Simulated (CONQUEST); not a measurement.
AgI:

```xyz
4
Lattice="4.5771 0.0000 0.0000 0.0000 4.5771 0.0000 0.0000 0.0000 6.4730" Properties=species:S:1:pos:R:3 pbc="T T T"
I     0.0000    2.2886    1.6182
I     2.2886    0.0000    4.8548
Ag    0.0000    0.0000    0.0000
Ag    2.2886    2.2886    3.2365
```

Measurements of this composition are mostly on another form, of space group No. 229.

* Program: CONQUEST 1.3
* Task: single point
* Functional: PBE
* Potentials or basis: PseudoDojo NC PBE, DZP, grid cutoff 120 Ha
* k mesh: 6 × 6 × 4
* Occupations: fermi-dirac, width 0.05 eV
* Spin: no spin polarisation

On this cell: pressure 3.2 GPa; largest force zero by symmetry; band gap on the k mesh 1.59 eV.

The same run follows on a disturbed copy (atoms moved at random, drawn with an rms of 0.05 Å):

```
CELL_PARAMETERS angstrom
4.57710 0.00000 0.00000
0.00000 4.57710 0.00000
0.00000 0.00000 6.47300
ATOMIC_POSITIONS crystal
I 0.49825 0.99850 0.75157
I 0.99825 0.49850 0.25157
Ag 0.48853 0.50283 0.49742
Ag 0.98853 0.00283 0.99742
```

Question: What changes?

Answer: The energy moves by +2.4 meV/atom; pressure 3.3 GPa; largest force 0.203 eV/Å; band gap on the k mesh 1.57 eV.

Forces in eV/Å, atoms in the order of the input:
```
I   -0.162  0.056 -0.099
I   -0.162  0.056 -0.099
Ag   0.167 -0.041  0.109
Ag   0.167 -0.041  0.109
```

The forces don't sum to zero, so they hold noise of the program's grid.

Caveats: the box holds several primitive cells, so bands are folded and the points are those of the box's own zone; spin-orbit coupling is left out, which moves the levels of the heavy elements; the basis of atomic orbitals isn't converged, which shifts pressures, moduli and gaps.

Timing: of two timed runs behind this (PBE single point), the shorter took 25 s of wall time and the longer 26 s, on one thread of AMD EPYC 9R45 (Zen 5). Launch command: `Conquest`. The hosts were shared with other jobs.
